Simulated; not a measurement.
**Mn on a Te site in Te₂Mo**

Level of theory: DFT PBE, scalar-relativistic, plane waves, PAW. Run with 420 eV cutoff, 2×2×2 k-mesh, Gaussian smearing of 0.01 eV, collinear spin.

Host crystal, relaxed:

```yaml
crystal:
  lattice:
    - [3.55666, 0.00000, 0.00000]
    - [-1.77833, 3.08016, 0.00000]
    - [0.00000, 0.00000, 15.33161]
  atoms:
    - { symbol: Te, position: [0.33333, 0.66667, 0.63207] }
    - { symbol: Te, position: [0.66667, 0.33333, 0.13207] }
    - { symbol: Te, position: [0.66667, 0.33333, 0.36793] }
    - { symbol: Te, position: [0.33333, 0.66667, 0.86793] }
    - { symbol: Mo, position: [0.33333, 0.66667, 0.25000] }
    - { symbol: Mo, position: [0.66667, 0.33333, 0.75000] }
```

Supercell of 24 atoms, rows in host cell vectors: -2 0 0; 0 -2 0; 0 0 1. Atoms relax at the host's cell from a start displaced at random by 0.05 Å near the defect, so other minima may exist. The cell is small, so energies carry finite-size errors of tenths of an eV. The host's Kohn–Sham gap is 0.97 eV.

Spin-orbit coupling is left out, which matters for the bands and energies of heavy elements.

Defect: Mn on a Te site, charge -1.

Command:

```bash
dft run input.yaml --threads 4 --pin off --max-ram 10240MiB --backend cpu --events-out ev --progress --plain --runs-dir out
```

The input:

```yaml
crystal:
  lattice:
    - [-7.1133266101, -1.0e-10, 0.0]
    - [3.5566633051, -6.1603215498, 0.0]
    - [0.0, 0.0, 15.3316111792]
  atoms:
    - { symbol: Mn, position: [0.3329198, 0.1627567072, 0.6364838403], spin: 4.0 }
    - { symbol: Te, position: [0.33493277, 0.6664710543, 0.6244089456] }
    - { symbol: Te, position: [0.8327593727, 0.1642855773, 0.6244228225] }
    - { symbol: Te, position: [0.8327586751, 0.66645156, 0.6244305259] }
    - { symbol: Te, position: [0.1664222901, 0.3328695087, 0.1376194669] }
    - { symbol: Te, position: [0.1664260006, 0.8320478271, 0.1376166075] }
    - { symbol: Te, position: [0.6672453354, 0.332860978, 0.1376156716] }
    - { symbol: Te, position: [0.6667067035, 0.8325950487, 0.1377926098] }
    - { symbol: Te, position: [0.1671900745, 0.3321081117, 0.3735438779] }
    - { symbol: Te, position: [0.1671855239, 0.8335646461, 0.3735537712] }
    - { symbol: Te, position: [0.6657256364, 0.3321014284, 0.3735524586] }
    - { symbol: Te, position: [0.6667043318, 0.8325854135, 0.3739712835] }
    - { symbol: Te, position: [0.3334291493, 0.1656935858, 0.8600172335] }
    - { symbol: Te, position: [0.3333245551, 0.6656711816, 0.8627685404] }
    - { symbol: Te, position: [0.8335183613, 0.1658793619, 0.8627447529] }
    - { symbol: Te, position: [0.8335429774, 0.6655859856, 0.862750245] }
    - { symbol: Mo, position: [0.3333705943, 0.165923914, 0.2552007164] }
    - { symbol: Mo, position: [0.3336030318, 0.6660514972, 0.2559066336] }
    - { symbol: Mo, position: [0.8332444227, 0.1656912665, 0.2559072953] }
    - { symbol: Mo, position: [0.8332529648, 0.666032913, 0.2559099035] }
    - { symbol: Mo, position: [0.1644760849, 0.3282064517, 0.7443606948] }
    - { symbol: Mo, position: [0.1646089216, 0.8304820576, 0.7444453397] }
    - { symbol: Mo, position: [0.6724504137, 0.3352699014, 0.7456769932] }
    - { symbol: Mo, position: [0.6667968304, 0.8323817088, 0.7427866397] }
  host:
    lattice:
      - [3.5566633051, 0.0, 0.0]
      - [-1.7783316526, 3.0801607749, 0.0]
      - [0.0, 0.0, 15.3316111792]
    atoms:
      - { symbol: Te, position: [0.3333333333, 0.6666666667, 0.632070176] }
      - { symbol: Te, position: [0.6666666667, 0.3333333333, 0.132070176] }
      - { symbol: Te, position: [0.6666666667, 0.3333333333, 0.367929824] }
      - { symbol: Te, position: [0.3333333333, 0.6666666667, 0.867929824] }
      - { symbol: Mo, position: [0.3333333333, 0.6666666667, 0.25] }
      - { symbol: Mo, position: [0.6666666667, 0.3333333333, 0.75] }
total_charge: -1
basis:
  ecutwfc: 420
  xc_grid: 2
kpoints:
  mp_grid: { grid: [2, 2, 2], shift: [0.0, 0.0, 0.0] }
hamiltonian:
  xc: pbe
scf:
  occupations: { method: gaussian, width: 0.01 }
output:
  forces: true
  stress: false
  eigenvalues: true
  populations: true
  charged_corrections:
    defect_position: [0.33333333, 0.16666667, 0.63207018]
    epsilon: [[19.933, 0.0, 0.0], [0.0, 19.933, 0.0], [0.0, 0.0, 6.4737]]
  write_density: true
  write_potential: true
  elf: true
  volumetric_format: npy
magnetization:
  spin_polarized: true
relax:
  adjacent_minimum: "off"
  f_tol: 0.025
  max_steps: 45
```

From the output:

```
Warning: RAYON_NUM_THREADS=4 ignored (pool sized by the plan → 4); use --threads N
Crystal: 24 atoms, lattice volume = 671.837 Å³
Basis set: ecut = 420 eV, 13065 PW (Γ), exchange–correlation on 96×96×216 points (8 copies of the dense FFT grid, shifted against one another)
Bands: 224, of which v1, the nominal top of the filled ones, is band 184 counted from 1 (183 counted from 0)
Symmetry: 1 space group operations
Space group: P1 (ITA 1), of the structure as read, at distance tolerance 8.8e-5 Å
k-points: 8
relax step   1: F+E_penalty+E_count = -148239.16263404 eV  Δ(F+E_penalty+E_count) = +0.000e0 eV  max|allowed force component| = 3.342e-1 eV/Å  Δτ_max = 0.0000 Å
relax step   2: F+E_penalty+E_count = -148239.12485254 eV  Δ(F+E_penalty+E_count) = +3.778e-2 eV  max|allowed force component| = 5.821e-1 eV/Å  Δτ_max = 0.0700 Å
relax step   3: F+E_penalty+E_count = -148239.18177534 eV  Δ(F+E_penalty+E_count) = -1.914e-2 eV  max|allowed force component| = 9.599e-2 eV/Å  Δτ_max = 0.0336 Å
relax step   4: F+E_penalty+E_count = -148239.18755119 eV  Δ(F+E_penalty+E_count) = -5.776e-3 eV  max|allowed force component| = 9.623e-2 eV/Å  Δτ_max = 0.0404 Å
relax step   5: F+E_penalty+E_count = -148239.18815782 eV  Δ(F+E_penalty+E_count) = -6.066e-4 eV  max|allowed force component| = 8.133e-2 eV/Å  Δτ_max = 0.0472 Å
relax step   6: F+E_penalty+E_count = -148239.19105843 eV  Δ(F+E_penalty+E_count) = -2.901e-3 eV  max|allowed force component| = 1.998e-2 eV/Å  Δτ_max = 0.0193 Å
relax step   7: F+E_penalty+E_count = -148239.19105976 eV  Δ(F+E_penalty+E_count) = -1.335e-6 eV  max|allowed force component| = 2.003e-2 eV/Å  Δτ_max = 0.0000 Å
SCF converged after 6 iterations
Free energy (F): -148239.191060 eV
E sigma→0 (E₀):  -148239.191034 eV
Fermi energy:    11.224191 eV
```

The relaxation gained 0.03 eV in 7 steps. It took 7.1 min on 4 threads of AMD EPYC 7B13 (Zen 3) (shared host), peak memory 4 GiB.